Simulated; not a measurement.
The calculation used DFT PBE, scalar-relativistic, plane waves, PAW. All cells share a 420 eV cutoff and Γ-centred k meshes spaced about 0.3 Å⁻¹ or finer (0.25 for metals, 2π included). No spin polarisation. Cell and atoms relax within the symmetry of the start, first on a coarse mesh.

One candidate of a structure search for CaF2 was built on the sites of a database cell of SiO2 (P4_2/mnm), with a guessed size:

```yaml
crystal:
  lattice:
    - [4.93057, 0.00000, 0.00000]
    - [0.00000, 4.93057, 0.00000]
    - [0.00000, 0.00000, 3.14676]
  atoms:
    - { symbol: Ca, position: [0.00000, 0.00000, 0.00000] }
    - { symbol: Ca, position: [0.50000, 0.50000, 0.50000] }
    - { symbol: F, position: [0.30670, 0.30670, 0.00000] }
    - { symbol: F, position: [0.19330, 0.80670, 0.50000] }
    - { symbol: F, position: [0.69330, 0.69330, 0.00000] }
    - { symbol: F, position: [0.80670, 0.19330, 0.50000] }
```

Question: Where does the relaxation end?

Answer: It goes from P4_2/mnm at 12.7 Å³/atom to P4_2/mnm at 16.4 Å³/atom, and is of the rutile type. Conventional cell: a = 5.238 Å, c = 3.583 Å. Around Ca lie 6 F at 2.28–2.29 Å; around F lie 3 Ca at 2.28–2.29 Å.

```yaml
crystal:
  lattice:
    - [5.23784, 0.00000, 0.00000]
    - [0.00000, 5.23784, 0.00000]
    - [0.00000, 0.00000, 3.58342]
  atoms:
    - { symbol: Ca, position: [0.00000, 0.00000, 0.00000] }
    - { symbol: Ca, position: [0.50000, 0.50000, 0.50000] }
    - { symbol: F, position: [0.30717, 0.30717, 0.00000] }
    - { symbol: F, position: [0.19283, 0.80717, 0.50000] }
    - { symbol: F, position: [0.69283, 0.69283, 0.00000] }
    - { symbol: F, position: [0.80717, 0.19283, 0.50000] }
```

Question: Compare it with the best structure found for CaF2 at this level.

Answer: It lies 36 meV/atom above the lowest cell, into which a cell as deposited in COD also relaxes. That cell is of the fluorite type. Space group Fm-3m (No. 225), cubic, a = 5.511 Å. Ca is surrounded by 8 F at 2.39 Å; F has 4 Ca at 2.39 Å and 6 F at 2.76 Å. Counting F atoms around Ca (those within 1.25 times the shortest such distance or 1.15 times the sum of covalent radii), the guess's end has Ca 6 and the lowest cell has Ca 8. The lowest cell has 13.9 Å³/atom and a gap of 7.14 eV on its mesh, against a gap of 6.77 eV for the guess's end. The guess's end came back after random moves of its atoms, so it may be a metastable form.

Kohn–Sham gaps at this level usually fall short of measured ones. Forms with larger cells weren't tried and may lie lower. Some candidate types were left out of the draw beforehand, so a known form may be missing.

Timing: 5 of the runs behind this (PBE cell relaxation; inputs of 3 to 6 atoms) took 6 to 21 s of wall time each (median 9.9 s), on one thread of Intel Xeon at 2.7 GHz. Launch command: `dft run input.yaml --threads 1 --pin off --max-ram 2560MiB --backend cpu --events-out ev --progress --plain --runs-dir out`. The hosts were shared, and the program was a development build.
